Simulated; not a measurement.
AgAu:

```
CELL_PARAMETERS angstrom
2.93517 0.00000 0.00000
-1.46758 2.54193 0.00000
0.00000 0.00000 4.69691
ATOMIC_POSITIONS crystal
Au 0.66667 0.33333 0.00000
Ag 0.00000 0.00000 0.50000
```

The cell comes from a database or a generator and needn't be the stable form of this composition.

Base run:

- Program: an electronic-structure code
- Functional: r2SCAN
- Potentials or basis: all-electron LAPW, scalar-relativistic
- Cutoff: 242 eV (chosen from the basis error)
- Basis error allowed: 0.001 eV/atom
- k mesh: 10 × 10 × 6
- Occupations: fermi-dirac, width 0.05 eV
- Spin: no spin polarisation

Its results: pressure -0.3 GPa.

Q: The run is repeated on the same cell with these changes: functional from r2SCAN to LDA. What comes out?

A: Pressure -9.3 GPa.

Timing: of two timed runs behind this (inputs of 2 atoms), the shorter took 45 s of wall time and the longer 51 s, on one thread of Arm Neoverse V2. The hosts were shared, and the program was a development build.
